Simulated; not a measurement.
**SnS: energy along a strain**

SnS, F-43m, a = 6.507 Å. This isn't the usual stable structure of the compound. The program: PBE+D3(BJ), PAW, 420 eV, Γ-centred 10×10×10 mesh on 2 atoms, Gaussian smearing 0.03 eV; no spin polarisation. Cell vectors (Å): 0.000 3.254 3.254; 3.254 0.000 3.254; 3.254 3.254 0.000. The cell is strained by x per cent times the pattern (1 1 0 0 0 0) in the order xx yy zz yz xz xy (engineering shears), with fractional coordinates held. y is the free energy over the start, V0 = 34.441 Å³/atom.

| x (%) | y (meV/atom) |
| --- | --- |
| -2.00 | ? |
| -1.50 | 4.47 |
| -1.00 | 2.08 |
| -0.50 | 0.54 |
| 0.00 | 0.00 |
| 0.50 | 0.52 |
| 1.00 | 2.13 |
| 1.50 | 4.80 |
| 1.75 | 6.51 |
| 2.00 | 8.46 |

Fit y = c1 x + c2 x² + c3 x³ to the other rows, get the stiffness along the pattern, and predict the missing energy.

Least squares on the rows shown. y = 0.02285 x + 2.060 x² + 0.02683 x³. The clamped-ion stiffness p·C·p = 2 × 20.60 eV × 160.2 / 34.441 Å³ = 192 GPa; c1 is there for the stress left in the start, which by itself gives a slope of -0.03 meV/atom per %. At x = -2.00 the fit asked for gives 7.98 meV/atom. The run gave 7.56 meV/atom, so the fit is 0.42 meV/atom too high, 5 % of the span of the series, against an rms of 0.04 meV/atom on the fitted rows. The row lies outside the fitted range. With a term in x⁴ added, a fit to the same known rows predicts 7.55 meV/atom, so most of the miss is curvature that the known rows already hold. The records add, with no proof that it causes the miss: the gap is closed there and open in the run one row down.

Cost: 10 runs of about 1.7 core-minutes in all, on Intel Xeon Platinum 8175M (Skylake/Cascade Lake) (shared hosts).